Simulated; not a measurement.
The following input was run with an electronic-structure code.

```yaml
crystal:
  lattice:
    - [3.8223668093, 2.2068445063, 2.5860302838]
    - [-3.8223668093, 2.2068445063, 2.5860302838]
    - [0.0, -4.4136890126, 2.5860302838]
  atoms:
    - { symbol: Cs, position: [0.5, 0.5, 0.5] }
    - { symbol: Br, position: [0.0, 0.0, 0.0] }
    - { symbol: F, position: [0.0757917593, 0.8133984544, 0.6898761512] }
    - { symbol: F, position: [0.6898761512, 0.0757917593, 0.8133984544] }
    - { symbol: F, position: [0.8133984544, 0.6898761512, 0.0757917593] }
    - { symbol: F, position: [0.9242082407, 0.1866015456, 0.3101238488] }
    - { symbol: F, position: [0.3101238488, 0.9242082407, 0.1866015456] }
    - { symbol: F, position: [0.1866015456, 0.3101238488, 0.9242082407] }
basis:
  ecutwfc: 500
kpoints:
  mp_grid: { grid: [6, 6, 6] }
hamiltonian:
  xc: r2scan
scf:
  occupations: { method: gaussian, width: 0.02 }
output:
  forces: true
  stress: true
  eigenvalues: true
relax:
  adjacent_minimum: "off"
  f_tol: 0.01
  max_steps: 30
  cell: { stress_tol: 0.1, fix: [volume] }
```

Run as
```bash
dft run input.yaml --threads 2 --pin off --max-ram 5120MiB --backend cpu --events-out ev --progress --plain --runs-dir out
```

Method: DFT r2SCAN, scalar-relativistic, plane waves, PAW.

From the run's log, abridged (iterations and final results):

```
SCF iter   1: F=—  HF=-13332.479516 eV  |F-HF|=—  |Δ(HF+E_count)|=         —  Δρ=9.27e-3  dr2=1.25e-1  dr2_τ=3.28e-1  ethr=1.77e-3  ⟨swp⟩=8.5  Hψ=7840  notcnv=0
SCF iter   2: F=—  HF=-13332.544614 eV  |F-HF|=—  |Δ(HF+E_count)|=   6.51e-2  Δρ=4.12e-3  dr2=5.96e-3  dr2_τ=3.64e-3  ethr=2.16e-4  ⟨swp⟩=3.0  Hψ=3245  notcnv=0  defer=100
SCF iter   3: F=—  HF=-13332.545550 eV  |F-HF|=—  |Δ(HF+E_count)|=   9.36e-4  Δρ=1.74e-3  dr2=1.88e-3  dr2_τ=3.10e-4  ethr=1.03e-5  ⟨swp⟩=2.1  Hψ=2489  notcnv=0  defer=100
SCF iter   4: F=—  HF=-13332.545701 eV  |F-HF|=—  |Δ(HF+E_count)|=   1.52e-4  Δρ=3.01e-4  dr2=5.41e-5  dr2_τ=9.45e-6  ethr=3.24e-6  ⟨swp⟩=2.3  Hψ=2314  notcnv=0  defer=100
SCF iter   5: F=—  HF=-13332.545716 eV  |F-HF|=—  |Δ(HF+E_count)|=   1.53e-5  Δρ=3.80e-5  dr2=1.70e-6  dr2_τ=2.94e-7  ethr=9.32e-8  ⟨swp⟩=2.6  Hψ=2516  notcnv=0  defer=100
SCF iter   6: F=-13332.545718 eV  HF=-13332.545718 eV  |F-HF|=2.08e-8  |Δ(HF+E_count)|=   1.50e-6  Δρ=6.19e-6  dr2=5.29e-8  dr2_τ=7.33e-9  ethr=1.72e-10  ⟨swp⟩=10.2  Hψ=9199  notcnv=0
SCF 1 converged in 6 iterations: F = -13332.545718 eV  dr2 = 5.29e-8
relax step   1: F+E_penalty+E_count = -13332.54571796 eV  Δ(F+E_penalty+E_count) = +0.000e0 eV  max|allowed force component| = 3.498e-1 eV/Å  Δτ_max = 0.0000 Å  P = +3.689 GPa  Ω = 130.885 Å³  fix = [volume]  reactions: volume +3.689 GPa (6 SCF iters, dr2 threshold 1.00e-7 eV, accepted)
Initial density: handed on by an earlier stage of this run
Initial wavefunctions: those handed on with the density
SCF iter   1: F=—  HF=-13332.553814 eV  |F-HF|=—  |Δ(HF+E_count)|=         —  Δρ=4.11e-3  dr2=3.27e-3  dr2_τ=7.76e-2  ethr=5.80e-6  ⟨swp⟩=3.7  Hψ=7141  notcnv=0
SCF iter   2: F=—  HF=-13332.566147 eV  |F-HF|=—  |Δ(HF+E_count)|=   1.23e-2  Δρ=1.97e-3  dr2=6.03e-4  dr2_τ=2.43e-4  ethr=5.64e-6  ⟨swp⟩=3.0  Hψ=3027  notcnv=0
SCF iter   3: F=—  HF=-13332.566554 eV  |F-HF|=—  |Δ(HF+E_count)|=   4.07e-4  Δρ=4.57e-4  dr2=6.63e-5  dr2_τ=2.13e-5  ethr=1.04e-6  ⟨swp⟩=2.0  Hψ=2103  notcnv=0
SCF iter   4: F=—  HF=-13332.566584 eV  |F-HF|=—  |Δ(HF+E_count)|=   3.02e-5  Δρ=1.08e-4  dr2=5.41e-6  dr2_τ=9.17e-7  ethr=1.14e-7  ⟨swp⟩=2.9  Hψ=2999  notcnv=0
SCF iter   5: F=—  HF=-13332.566587 eV  |F-HF|=—  |Δ(HF+E_count)|=   2.06e-6  Δρ=4.46e-5  dr2=1.31e-6  dr2_τ=1.77e-7  ethr=1.38e-9  ⟨swp⟩=7.2  Hψ=7416  notcnv=0
SCF iter   6: F=-13332.566586 eV  HF=-13332.566586 eV  |F-HF|=2.31e-8  |Δ(HF+E_count)|=   1.89e-7  Δρ=6.23e-6  dr2=3.44e-8  dr2_τ=3.23e-9  ethr=1.38e-9  ⟨swp⟩=5.1  Hψ=6078  notcnv=0
SCF 2 converged in 6 iterations: F = -13332.566586 eV  dr2 = 3.44e-8
relax step   2: F+E_penalty+E_count = -13332.56658635 eV  Δ(F+E_penalty+E_count) = -2.087e-2 eV  max|allowed force component| = 1.237e-1 eV/Å  Δτ_max = 0.0142 Å  P = +2.510 GPa  Ω = 130.885 Å³  energy of the carried Pulay correction = -4.020e-17 eV  fix = [volume]  reactions: volume +2.510 GPa (6 SCF iters, dr2 threshold 8.00e-7 eV, accepted)
SCF iter   1: F=—  HF=-13332.558289 eV  |F-HF|=—  |Δ(HF+E_count)|=         —  Δρ=3.13e-3  dr2=1.86e-3  dr2_τ=6.09e-2  ethr=3.29e-6  ⟨swp⟩=2.4  Hψ=6938  notcnv=0
SCF iter   2: F=—  HF=-13332.569767 eV  |F-HF|=—  |Δ(HF+E_count)|=   1.15e-2  Δρ=1.47e-3  dr2=3.47e-4  dr2_τ=1.29e-4  ethr=3.21e-6  ⟨swp⟩=2.0  Hψ=2961  notcnv=0
SCF iter   3: F=—  HF=-13332.570025 eV  |F-HF|=—  |Δ(HF+E_count)|=   2.58e-4  Δρ=3.07e-4  dr2=2.67e-5  dr2_τ=9.74e-6  ethr=5.99e-7  ⟨swp⟩=2.5  Hψ=2440  notcnv=0
SCF iter   4: F=—  HF=-13332.570046 eV  |F-HF|=—  |Δ(HF+E_count)|=   2.07e-5  Δρ=6.86e-5  dr2=2.46e-6  dr2_τ=4.38e-7  ethr=4.61e-8  ⟨swp⟩=3.0  Hψ=2801  notcnv=0
SCF iter   5: F=-13332.570047 eV  HF=-13332.570047 eV  |F-HF|=4.20e-7  |Δ(HF+E_count)|=   1.47e-6  Δρ=2.96e-5  dr2=7.41e-7  dr2_τ=8.39e-8  ethr=1.38e-9  ⟨swp⟩=6.9  Hψ=7234  notcnv=0
SCF 3 converged in 5 iterations: F = -13332.570047 eV  dr2 = 7.41e-7
relax step   3: F+E_penalty+E_count = -13332.57004658 eV  Δ(F+E_penalty+E_count) = -3.460e-3 eV  max|allowed force component| = 4.755e-3 eV/Å  Δτ_max = 0.0128 Å  P = +1.850 GPa  Ω = 130.885 Å³  energy of the carried Pulay correction = +5.735e-15 eV  fix = [volume]  reactions: volume +1.850 GPa (5 SCF iters, dr2 threshold 8.00e-7 eV, accepted)
Initial wavefunctions: pseudopotential atomic-orbital guess (no wavefunctions were taken with the density)
SCF iter   1: F=—  HF=-13332.570046 eV  |F-HF|=—  |Δ(HF+E_count)|=         —  Δρ=2.97e-5  dr2=7.41e-7  dr2_τ=9.43e-8  ethr=2.90e-7  ⟨swp⟩=4.0  Hψ=12538  notcnv=0
SCF iter   2: F=—  HF=-13332.570046 eV  |F-HF|=—  |Δ(HF+E_count)|=   3.02e-7  Δρ=8.48e-6  dr2=7.31e-8  dr2_τ=1.88e-8  ethr=1.28e-9  ⟨swp⟩=2.3  Hψ=2624  notcnv=0
SCF iter   3: F=—  HF=-13332.570046 eV  |F-HF|=—  |Δ(HF+E_count)|=   3.13e-8  Δρ=5.00e-6  dr2=2.65e-8  dr2_τ=2.57e-9  ethr=1.26e-10  ⟨swp⟩=2.8  Hψ=2678  notcnv=0
SCF iter   4: F=—  HF=-13332.570046 eV  |F-HF|=—  |Δ(HF+E_count)|=   2.49e-8  Δρ=1.87e-6  dr2=3.88e-9  dr2_τ=3.63e-10  ethr=4.57e-11  ⟨swp⟩=2.4  Hψ=2655  notcnv=0
SCF iter   5: F=-13332.570046 eV  HF=-13332.570046 eV  |F-HF|=1.13e-10  |Δ(HF+E_count)|=   3.90e-9  Δρ=3.36e-7  dr2=1.40e-10  dr2_τ=1.11e-11  ethr=1.00e-12  ⟨swp⟩=3.7  Hψ=6887  notcnv=0
SCF 4 converged in 5 iterations: F = -13332.570046 eV  dr2 = 1.40e-10
SCF converged after 5 iterations
Free energy (F): -13332.570046 eV
Harris-Foulkes:  -13332.570046 eV  (|F-HF|=1.13e-10)
Internal energy: -13332.570046 eV  (E = F + TS)
E sigma→0 (E₀):  -13332.570046 eV
Fermi energy:    3.605774 eV
--- Per-component energies (eV) ---
  E_band       = -403.443839
  E_kinetic    = 1510.219993
  E_local      = -4496.548934  (includes V_loc(G=0)·N_el)
  E_nonlocal   = 536.780296
  E_hartree    = 1683.923803
  E_xc         = -880.041581
  E_vxc        = -941.151519  (∫ρ·V_xc dr)
  E_paw        = -8581.543889  (= ΣΔE_a)
  E_vpaw       = -445.251156  (= ΣTr[D̂ρ^β])
  E_aug_tail   = 0.005963  (compensation charges beyond the density's cutoff)
  E_vtau       = 64.653946  (kinetic-family band-sum trace: ∫τ·v_τ [+ j·A + Jᵃ·Aᵃ] dr)
  E_ewald      = -3105.069033
  E_core_change = -0.296664  (= ΣΔE_core)
  E_smearing   =  0.000000  (= −TS)
--- Forces (eV/Å), atoms counted from 1 ---
  atom   1  Cs     0.00000000     0.00000000     0.00000000
  atom   2  Br     0.00000000     0.00000000     0.00000000
  atom   3  F      0.00254884     0.00379711    -0.00191876
  atom   4  F     -0.00456281     0.00030881    -0.00191876
  atom   5  F      0.00201397    -0.00410591    -0.00191876
  atom   6  F     -0.00254884    -0.00379711     0.00191876
  atom   7  F      0.00456281    -0.00030881     0.00191876
  atom   8  F     -0.00201397     0.00410591     0.00191876
--- Stress (GPa, compression-positive) ---
        1.841322      -0.000001       0.000000
        0.000001       1.841322       0.000000
        0.000000       0.000000       1.860235
  P = ⅓ Tr σ = 1.8476 GPa (18.476 kbar)
--- Band table (eV; the first three rows and the last of 40) ---
  k-point 0: bands = ["-23.4421", "-21.5979", "-21.5640", "-21.5640", "-21.1335", "-21.1335", "-16.4802", "-14.0757", "-5.7675", "-5.7274", "-5.7274", "-3.1229", "-3.1079", "-3.1079", "-2.3480", "-2.3480", "-1.9174", "-1.9174", "-1.8430", "-0.7919", "-0.7080", "-0.7080", "-0.5773", "-0.5470", "-0.5470", "-0.4088", "-0.4088", "-0.3597", "1.1604", "5.9902", "5.9902", "6.1110", "10.3663", "11.5598", "11.5598", "13.3165", "13.3165"]
  k-point 1: bands = ["-23.4296", "-21.6135", "-21.5755", "-21.5597", "-21.1339", "-21.1304", "-16.4716", "-14.0773", "-5.7708", "-5.7287", "-5.6999", "-3.2326", "-3.1825", "-3.1560", "-2.3184", "-2.1857", "-1.8977", "-1.8517", "-1.7063", "-0.8603", "-0.8227", "-0.7423", "-0.6900", "-0.6008", "-0.4874", "-0.4381", "-0.3832", "-0.2826", "1.2499", "5.9302", "5.9622", "6.0813", "10.6555", "11.6220", "11.6856", "13.1574", "13.2277"]
  k-point 2: bands = ["-23.4039", "-21.6612", "-21.5814", "-21.5503", "-21.1352", "-21.1256", "-16.4545", "-14.0808", "-5.7847", "-5.7293", "-5.6366", "-3.4179", "-3.3118", "-3.1952", "-2.2683", "-1.8755", "-1.8355", "-1.7256", "-1.4434", "-1.0754", "-1.0285", "-0.9422", "-0.7869", "-0.6504", "-0.4983", "-0.3686", "-0.3089", "-0.2109", "1.3949", "5.8128", "5.8865", "6.0467", "11.2903", "11.7457", "12.0610", "12.9147", "13.1093"]
  k-point 39: bands = ["-23.3076", "-21.6822", "-21.6111", "-21.6111", "-21.1480", "-21.1480", "-16.4638", "-14.0261", "-5.6901", "-5.5799", "-5.5799", "-3.7506", "-3.5714", "-3.5714", "-1.6143", "-1.6143", "-1.3791", "-1.3791", "-1.3479", "-1.3479", "-1.2876", "-1.1819", "-0.8015", "-0.8015", "-0.7554", "-0.3214", "-0.2432", "-0.2432", "1.3239", "5.9465", "6.0006", "6.0006", "11.8193", "11.8193", "12.7696", "13.6999", "13.6999"]
--- Relaxed structure (3 steps of the walk, 3 accepted, 1 SCFs on fresh bases) ---
  F+E_penalty+E_count = -13332.57004588 eV   max|allowed force component| = 4.563e-3 eV/Å   (the final SCF, on the basis selected at the relaxed cell)
  cell:  # Å, volume = 130.8847 Å³
    - [3.82414893, 2.20787341, 2.58362056]
    - [-3.82414893, 2.20787341, 2.58362056]
    - [0.0, -4.41574683, 2.58362056]
  atoms:
    - { symbol: Cs, position: [0.50000000, 0.50000000, 0.50000000] }
    - { symbol: Br, position: [0.0, 0.0, 0.0] }
    - { symbol: F, position: [0.07557207, 0.81428186, 0.68491588] }
    - { symbol: F, position: [0.68491588, 0.07557207, 0.81428186] }
    - { symbol: F, position: [0.81428186, 0.68491588, 0.07557207] }
    - { symbol: F, position: [0.92442792, 0.18571813, 0.31508411] }
    - { symbol: F, position: [0.31508411, 0.92442792, 0.18571813] }
    - { symbol: F, position: [0.18571813, 0.31508411, 0.92442792] }
```

The relaxation met its thresholds.

It took 62 s on 2 threads of Arm Neoverse V1, with other jobs on the host, peak memory 0.77 GiB.